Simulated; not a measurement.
# MnO (Fm-3m): notebook

Runs on MnO. Level: PBEsol. Tasks: single point, equation of state.

All numbers are computed with an electronic-structure code; they aren't measurements. Logs are shortened: lines on timing, memory, paths and dates and some standing lists are left out, and cuts for length are marked.

## (1) The structure

Symmetry: Fm-3m, No. 225, cubic system. Conventional cell: a = 4.448 Å, b = 4.448 Å, c = 4.448 Å, α = 90.00°, β = 90.00°, γ = 90.00°. Around Mn (site symmetry m-3m) lie 6 O at 2.22 Å. Around O (site symmetry m-3m) lie 6 Mn at 2.22 Å.

The cell is a database's computed one.

## (2) Single point, PBEsol, collinear spin, ferromagnetic start, 10.34 Å³/atom (volume scaled by 0.94)

The input, input.yaml:

```yaml
crystal:
  lattice:
    - [0.0, 2.1785090927, 2.1785090927]
    - [2.1785090927, 0.0, 2.1785090927]
    - [2.1785090927, 2.1785090927, 0.0]
  atoms:
    - { symbol: Mn, position: [0.0, 0.0, 0.0], spin: 4.0 }
    - { symbol: O, position: [0.5, 0.5, 0.5] }
kpoints:
  mp_grid: { grid: [10, 10, 10] }
scf:
  occupations: { method: fermi_dirac, width: 0.05 }
hamiltonian:
  xc: pbesol
  pseudopotentials: { kind: all_electron, lapw: { basis_error: 0.001 } }
magnetization:
  spin_polarized: true
output:
  forces: true
  stress: true
  eigenvalues: true
```

Potentials or basis: all-electron LAPW, scalar-relativistic.

Command:

```bash
$ dft run input.yaml --threads 2 --pin off --max-ram 6144MiB --backend cpu --events-out ev --progress --plain --runs-dir out
```

The log of the run:

```text
Warning: RAYON_NUM_THREADS=2 ignored (pool sized by the plan → 2); use --threads N
LAPW: plane waves up to 9.430 Å⁻¹, error target 1.0e-3 eV per atom; small_component_spin mean_spin; O in spheres of 0.995 Å, 8 of its electrons in bands, Dirac shells []; Mn in spheres of 1.183 Å, 15 of its electrons in bands, Dirac shells [] (how accurate: hamiltonian.pseudopotentials.lapw.basis_error, Limitations)
Engine: dft, aarch64-unknown-linux-gnu
Pseudopotentials: kind: all_electron
Pseudopotential: Mn, LAPW, valence charge 15, lapw/all_electron/scalar/gaussian/Mn, Koelling and Harmon's equation, gaussian nucleus
Pseudopotential: O, LAPW, valence charge 8, lapw/all_electron/scalar/gaussian/O, Koelling and Harmon's equation, gaussian nucleus
Functional definition: PBEsol
  exchange = pbesol_x
  correlation = pbesol_c
Crystal: 2 atoms, lattice volume = 20.678 Å³
Basis set: ecut = 338.7732375970989 eV, 283 PW (Γ), exchange–correlation at level 2
Bands: 18, of which v1, the nominal top of the filled ones, is band 12 counted from 1 (11 counted from 0)
Symmetry: 48 space group operations
Space group: Fm-3m (ITA 225), of the structure as read, at distance tolerance 2.7e-5 Å
Magnetic group: BNS 225.116 (UNI 1618), of the structure as read, at distance tolerance 2.7e-5 Å
k-points: 47 of 1000
Non-local potential: Mn, projectors of the file, none
Non-local potential: O, projectors of the file, none
Initial density: superposition of atomic densities (chi_scale 0.1, normalization cell, long waves kept (reshape's long-wave potential 0.00 eV rms))
Starting moments: Σ|m| = 4 μB on 1 of 2 sites
Initial wavefunctions: plane waves of lowest kinetic energy (no species holds an atomic orbital)
Functional: x = pbesol(κ = 0.804, μ = 0.12345679012345678), c = pbesol(β = 0.046)
iter 1 solved again at ethr=7.04e-3 eV; its pass at ethr=1.00e-1 eV (dr2=1.62e0 eV) is discarded
SCF iter   1: F=—  HF=-33540.526542 eV  |F-HF|=—  |Δ(HF+E_count)|=         —  Δρ=5.36e-2 (↑4.88e-2 ↓5.36e-2)  dr2=1.62e0  dr2_m=1.70e-1  M=4.813 μB ∫|m|=4.813 μB  β_m=0.30  ethr=7.04e-3  ⟨swp⟩=2.0  Hψ=10956  notcnv=0
Mixer restart at iter 1: flushing history
preconditioner: auto → none  [insulator: Δε(μ)=0.162 eV  Ē_g=14.235 eV  σ=0.050 eV  W_gap=0.62  n_scr=8 (ndim 8)  ℏωp=29.4 eV  f_vac=0.000  D(μ)=0.87/eV (n_scr^D=8)  ε∞_Penn≈5.3]
iter 2 solved again at ethr=1.95e-4 eV; its pass at ethr=7.04e-3 eV (dr2=4.49e-2 eV) is discarded
SCF iter   2: F=—  HF=-33539.587055 eV  |F-HF|=—  |Δ(HF+E_count)|=   9.39e-1  Δρ=1.55e-2 (↑1.55e-2 ↓1.19e-2)  dr2=4.50e-2  dr2_m=2.54e-2  M=4.525 μB ∫|m|=4.526 μB  β_m=0.34  ethr=1.95e-4  ⟨swp⟩=2.0  Hψ=8463  notcnv=0
SCF iter   3: F=—  HF=-33539.612343 eV  |F-HF|=—  |Δ(HF+E_count)|=   2.53e-2  Δρ=1.05e-2 (↑1.05e-2 ↓9.71e-3)  dr2=5.01e-2  dr2_m=9.54e-3  M=4.537 μB ∫|m|=4.537 μB  β_m=0.41  ethr=1.95e-4  ⟨swp⟩=2.0  Hψ=5069  notcnv=0
SCF iter   4: F=—  HF=-33539.613349 eV  |F-HF|=—  |Δ(HF+E_count)|=         —  Δρ=3.14e-3 (↑3.14e-3 ↓2.24e-3)  dr2=8.21e-4  dr2_m=1.16e-3  M=4.524 μB ∫|m|=4.524 μB  β_m=0.41  ethr=1.95e-4  ⟨swp⟩=2.0  Hψ=5055  notcnv=0
Mixer restart at iter 4: flushing history
the basis was enlarged: its passes take 280.0 KiB over the memory plan, 2 of 2 planned eigensolver slots
SCF iter   5: F=—  HF=-33539.615536 eV  |F-HF|=—  |Δ(HF+E_count)|=   2.19e-3  Δρ=2.11e-3 (↑2.11e-3 ↓1.26e-3)  dr2=6.52e-4  dr2_m=4.33e-4  M=4.525 μB ∫|m|=4.525 μB  β_m=0.61  ethr=3.57e-6  ⟨swp⟩=2.9  Hψ=4691  notcnv=0
SCF iter   6: F=—  HF=-33539.617800 eV  |F-HF|=—  |Δ(HF+E_count)|=   2.26e-3  Δρ=8.43e-4 (↑8.43e-4 ↓8.25e-4)  dr2=2.77e-4  dr2_m=6.88e-5  M=4.530 μB ∫|m|=4.530 μB  β_m=0.55  ethr=2.84e-6  ⟨swp⟩=3.0  Hψ=4728  notcnv=0
SCF iter   7: F=—  HF=-33539.617509 eV  |F-HF|=—  |Δ(HF+E_count)|=   2.91e-4  Δρ=1.23e-4 (↑1.16e-4 ↓1.23e-4)  dr2=2.40e-6  dr2_m=2.11e-6  M=4.529 μB ∫|m|=4.529 μB  β_m=0.64  ethr=1.20e-6  ⟨swp⟩=2.6  Hψ=4627  notcnv=0
SCF iter   8: F=—  HF=-33539.617516 eV  |F-HF|=—  |Δ(HF+E_count)|=   6.52e-6  Δρ=5.87e-5 (↑5.87e-5 ↓2.52e-5)  dr2=2.47e-7  dr2_m=3.22e-7  M=4.530 μB ∫|m|=4.530 μB  β_m=0.70  ethr=1.04e-8  ⟨swp⟩=2.9  Hψ=4716  notcnv=0
SCF iter   9: F=—  HF=-33539.617517 eV  |F-HF|=—  |Δ(HF+E_count)|=   9.20e-7  Δρ=7.23e-6 (↑7.23e-6 ↓6.93e-6)  dr2=2.76e-8  dr2_m=3.10e-9  M=4.530 μB ∫|m|=4.530 μB  β_m=0.80  ethr=1.07e-9  ⟨swp⟩=2.6  Hψ=4696  notcnv=0
SCF iter  10: F=-33539.617517 eV  HF=-33539.617517 eV  |F-HF|=3.30e-9  |Δ(HF+E_count)|=   8.95e-8  Δρ=2.41e-6 (↑2.32e-6 ↓2.41e-6)  dr2=3.81e-9  dr2_m=2.70e-10  M=4.530 μB ∫|m|=4.530 μB  ethr=1.20e-10  ⟨swp⟩=2.0  Hψ=4491  notcnv=0
SCF 1 converged in 10 iterations: F = -33539.617517 eV  dr2 = 3.81e-9
SCF converged after 10 iterations
Magnetization: 4.5297 μB (13.7649 up, 9.2351 down)
Absolute magnetization: 4.5299 μB (∫|ρ↑−ρ↓|)
Spin contamination: 0.0151 ħ² per cell (⟨S²⟩ above its minimum at these occupations)
Per-site moments (μB) at R_I (Å): [(4.109876003081485, 1.1831818884423486), (0.2093736058543354, 0.9953271717953365)]
Free energy (F): -33539.617517 eV
Harris-Foulkes:  -33539.617517 eV  (|F-HF|=3.30e-9)
Internal energy: -33539.607378 eV  (E = F + TS)
E sigma→0 (E₀):  -33539.612447 eV
Entropy (-TS):   -0.010138 eV (-5.069 meV/atom)
Fermi energy:    14.649787 eV
--- Per-component energies (eV) ---
  E_band       = -1206.801723
  E_kinetic    = 33930.819349
  E_xc         = -1621.125435
  E_electrostatic = -65849.301292  (all electrons and nuclei)
  E_smearing   = -0.010138  (= −TS)
  E_closure    = 0.000000  (closes the sum)
  E_atoms      = -33521.980592  (free atoms, spherical and without spin; not in F)
  Σ components = -33539.617517   (vs F -33539.617517, Δ=0.00e0)
  Basis errors (estimates in eV, not in F): energy 3.6e-4 per atom: plane waves 3.2e-4 (1.8e-4 summed), levels above the bands 1.9e-123, relativity 4.0e-8, radial functions 3.7e-5, core shells 8.2e-8; eigenvalues (radial functions only) 6.4e-5; not estimated: angular momenta, meshes, grids; target (lapw.basis_error) 1.0e-3; muffin-tin radii O 0.995 Å, Mn 1.183 Å
--- Forces (eV/Å), atoms counted from 1 ---
  atom   1  Mn     0.00000000    -0.00000000     0.00000000
  atom   2  O      0.00000000    -0.00000000     0.00000000
  max |Σ_I F_I| component: 3.19e-30 eV/Å
--- Stress (GPa, compression-positive) ---
       -2.060952      -0.000000      -0.000000
       -0.000000      -2.060952       0.000000
       -0.000000       0.000000      -2.060952
  P = ⅓ Tr σ = -2.0610 GPa (-20.610 kbar)
--- Band table (eV; the first three rows and the last of 94) ---
  k-point 0 ↑: bands = ["-491.1436", "-66.6544", "-35.5132", "-35.5132", "-35.5132", "-6.1976", "10.4864", "10.4864", "10.4864", "11.3536", "11.3536", "11.3536", "11.9261", "11.9261", "14.2642", "28.5504", "31.1746", "31.1746"]
  k-point 1 ↑: bands = ["-491.1436", "-66.6535", "-35.5214", "-35.5142", "-35.5142", "-6.1005", "9.6210", "9.9638", "9.9638", "11.4804", "11.4804", "11.6073", "12.4652", "12.4652", "14.9478", "27.5385", "30.8668", "30.8668"]
  k-point 2 ↑: bands = ["-491.1436", "-66.6512", "-35.5429", "-35.5169", "-35.5169", "-5.8358", "8.2176", "9.1989", "9.1989", "11.7230", "11.7230", "11.8972", "13.3757", "13.3757", "16.2688", "25.6378", "29.7073", "29.7073"]
  k-point 46 ↓: bands = ["-490.9515", "-62.1429", "-31.1685", "-31.1510", "-31.1332", "-4.6092", "8.1056", "8.7011", "8.9520", "15.0981", "16.1500", "16.6992", "16.9355", "17.4229", "23.4565", "24.0093", "24.9155", "27.8347"]
```

Wall time 8.3 s (2 threads of Arm Neoverse V2, shared host); peak memory 0.4 GiB.

Results:

- Free energy: -33539.6175 eV
- Pressure: -2.1 GPa
- Band gap on the k mesh: none (metal or under the smearing width)
- Net moment: 4.53 μB per cell
- Absolute moment: 4.53 μB per cell
- Site moments: Mn +4.11; O +0.21 μB

Caveat: a cell with one magnetic atom can't hold antiferromagnetic order, which such compounds often take; semilocal functionals often make such compounds metallic where correlation or magnetic order opens a gap, which also shifts bond lengths.

## (3) Single point, PBEsol, collinear spin, ferromagnetic start, 10.56 Å³/atom (volume scaled by 0.96)

Changes to input.yaml since step 2:

```diff
@@ -2,5 +2,5 @@
   lattice:
-    - [0.0, 2.1785090927, 2.1785090927]
-    - [2.1785090927, 0.0, 2.1785090927]
-    - [2.1785090927, 2.1785090927, 0.0]
+    - [0.0, 2.1938512115, 2.1938512115]
+    - [2.1938512115, 0.0, 2.1938512115]
+    - [2.1938512115, 2.1938512115, 0.0]
   atoms:
```

Potentials or basis: all-electron LAPW, scalar-relativistic.

Command:

```bash
$ dft run input.yaml --threads 2 --pin off --max-ram 6144MiB --backend cpu --events-out ev --progress --plain --runs-dir out
```

It took 8.6 s on 2 threads of Arm Neoverse V2, shared host; peak memory 0.4 GiB.

Results (log left out):

| Quantity | Value |
| --- | --- |
| Free energy | -33539.6090 eV |
| Pressure | -4.1 GPa |
| Band gap on the k mesh | none (metal or under the smearing width) |
| Net moment | 4.61 μB per cell |
| Absolute moment | 4.61 μB per cell |
| Site moments | Mn +4.18; O +0.22 μB |

Caveat: a cell with one magnetic atom can't hold antiferromagnetic order, which such compounds often take; semilocal functionals often make such compounds metallic where correlation or magnetic order opens a gap, which also shifts bond lengths.

## (4) Single point, PBEsol, collinear spin, ferromagnetic start, 10.78 Å³/atom (volume scaled by 0.98)

Changes to input.yaml since step 3:

```diff
@@ -2,5 +2,5 @@
   lattice:
-    - [0.0, 2.1938512115, 2.1938512115]
-    - [2.1938512115, 0.0, 2.1938512115]
-    - [2.1938512115, 2.1938512115, 0.0]
+    - [0.0, 2.208981698, 2.208981698]
+    - [2.208981698, 0.0, 2.208981698]
+    - [2.208981698, 2.208981698, 0.0]
   atoms:
```

Command:

```bash
$ dft run input.yaml --threads 2 --pin off --max-ram 6144MiB --backend cpu --events-out ev --progress --plain --runs-dir out
```

Run time: 8.6 s. Hardware: 2 threads of Arm Neoverse V2, shared host; peak memory 0.39 GiB.

Results (log left out):

- Free energy: -33539.5953 eV
- Pressure: -5.8 GPa
- Band gap on the k mesh: none (metal or under the smearing width)
- Net moment: 4.68 μB per cell
- Absolute moment: 4.69 μB per cell
- Site moments: Mn +4.24; O +0.22 μB

Caveat: a cell with one magnetic atom can't hold antiferromagnetic order, which such compounds often take; semilocal functionals often make such compounds metallic where correlation or magnetic order opens a gap, which also shifts bond lengths.

## (5) Single point, PBEsol, collinear spin, ferromagnetic start, 11.00 Å³/atom

Changes to input.yaml since step 4:

```diff
@@ -2,5 +2,5 @@
   lattice:
-    - [0.0, 2.208981698, 2.208981698]
-    - [2.208981698, 0.0, 2.208981698]
-    - [2.208981698, 2.208981698, 0.0]
+    - [0.0, 2.2239077028, 2.2239077028]
+    - [2.2239077028, 0.0, 2.2239077028]
+    - [2.2239077028, 2.2239077028, 0.0]
   atoms:
```

Command:

```bash
$ dft run input.yaml --threads 2 --pin off --max-ram 6144MiB --backend cpu --events-out ev --progress --plain --runs-dir out
```

Run time: 8.2 s. Hardware: 2 threads of Arm Neoverse V2, shared host; peak memory 0.4 GiB.

It converged, with:

| Item | Value |
| --- | --- |
| Free energy | -33539.5777 eV |
| Pressure | -7.1 GPa |
| Band gap on the k mesh | none (metal or under the smearing width) |
| Net moment | 4.77 μB per cell |
| Absolute moment | 4.77 μB per cell |
| Site moments | Mn +4.31; O +0.23 μB |

Caveat: a cell with one magnetic atom can't hold antiferromagnetic order, which such compounds often take; semilocal functionals often make such compounds metallic where correlation or magnetic order opens a gap, which also shifts bond lengths.

## (6) Single point, PBEsol, collinear spin, ferromagnetic start, 11.22 Å³/atom (volume scaled by 1.02)

Changes to input.yaml since step 5:

```diff
@@ -2,5 +2,5 @@
   lattice:
-    - [0.0, 2.2239077028, 2.2239077028]
-    - [2.2239077028, 0.0, 2.2239077028]
-    - [2.2239077028, 2.2239077028, 0.0]
+    - [0.0, 2.2386359976, 2.2386359976]
+    - [2.2386359976, 0.0, 2.2386359976]
+    - [2.2386359976, 2.2386359976, 0.0]
   atoms:
```

Potentials or basis: all-electron LAPW, scalar-relativistic.

Command:

```bash
$ dft run input.yaml --threads 2 --pin off --max-ram 6144MiB --backend cpu --events-out ev --progress --plain --runs-dir out
```

It took 7.9 s on 2 threads of Arm Neoverse V2, shared host; peak memory 0.4 GiB.

It converged, with:

- Free energy: -33539.5553 eV
- Pressure: -9.2 GPa
- Band gap on the k mesh: none (metal or under the smearing width)
- Net moment: 4.80 μB per cell
- Absolute moment: 4.80 μB per cell
- Site moments: Mn +4.34; O +0.23 μB

Caveat: a cell with one magnetic atom can't hold antiferromagnetic order, which such compounds often take; semilocal functionals often make such compounds metallic where correlation or magnetic order opens a gap, which also shifts bond lengths.

## (7) Single point, PBEsol, collinear spin, ferromagnetic start, 11.44 Å³/atom (volume scaled by 1.04)

Changes to input.yaml since step 6:

```diff
@@ -2,5 +2,5 @@
   lattice:
-    - [0.0, 2.2386359976, 2.2386359976]
-    - [2.2386359976, 0.0, 2.2386359976]
-    - [2.2386359976, 2.2386359976, 0.0]
+    - [0.0, 2.2531730023, 2.2531730023]
+    - [2.2531730023, 0.0, 2.2531730023]
+    - [2.2531730023, 2.2531730023, 0.0]
   atoms:
```

Command:

```bash
$ dft run input.yaml --threads 2 --pin off --max-ram 6144MiB --backend cpu --events-out ev --progress --plain --runs-dir out
```

It took 8.4 s on 2 threads of Arm Neoverse V2, shared host; peak memory 0.4 GiB.

The run converged. Its results:

```yaml
Free_energy: -33539.5271 eV
Pressure: -11.2 GPa
Band_gap_on_the_k_mesh: none (metal or under the smearing width)
Net_moment: 4.82 μB per cell
Absolute_moment: 4.82 μB per cell
Site_moments: Mn +4.37; O +0.23 μB
```

Caveat: a cell with one magnetic atom can't hold antiferromagnetic order, which such compounds often take; semilocal functionals often make such compounds metallic where correlation or magnetic order opens a gap, which also shifts bond lengths.

## (8) Single point, PBEsol, collinear spin, ferromagnetic start, 11.66 Å³/atom (volume scaled by 1.06)

Changes to input.yaml since step 7:

```diff
@@ -2,5 +2,5 @@
   lattice:
-    - [0.0, 2.2531730023, 2.2531730023]
-    - [2.2531730023, 0.0, 2.2531730023]
-    - [2.2531730023, 2.2531730023, 0.0]
+    - [0.0, 2.2675248097, 2.2675248097]
+    - [2.2675248097, 0.0, 2.2675248097]
+    - [2.2675248097, 2.2675248097, 0.0]
   atoms:
```

Command:

```bash
$ dft run input.yaml --threads 2 --pin off --max-ram 6144MiB --backend cpu --events-out ev --progress --plain --runs-dir out
```

It took 8.1 s on 2 threads of Arm Neoverse V2, shared host; peak memory 0.4 GiB.

It converged, with:

```yaml
Free_energy: -33539.4941 eV
Pressure: -12.7 GPa
Band_gap_on_the_k_mesh: none (metal or under the smearing width)
Net_moment: 4.86 μB per cell
Absolute_moment: 4.86 μB per cell
Site_moments: Mn +4.41; O +0.23 μB
```

Caveat: a cell with one magnetic atom can't hold antiferromagnetic order, which such compounds often take; semilocal functionals often make such compounds metallic where correlation or magnetic order opens a gap, which also shifts bond lengths.

## (9) Equation of state, PBEsol, collinear spin, ferromagnetic start

Potentials or basis: all-electron LAPW, scalar-relativistic.

No new run: the results of the series are fitted here.

Results:

```yaml
Equilibrium_volume: "9.75 Å³/atom (rough: see the caveat)"
Bulk_modulus: 19.8 GPa (rough)
```

Energy against volume, from the lowest point:
| volume (Å³/atom) | energy (meV/atom) |
| --- | --- |
| 10.339 | 0.00 |
| 10.559 | 4.25 |
| 10.779 | 11.12 |
| 10.999 | 19.91 |
| 11.219 | 31.10 |
| 11.439 | 45.22 |
| 11.659 | 61.72 |

Caveat: the fit is doubtful: noisy points or a state that changes with volume; the minimum lies near or beyond the end of the volumes run.
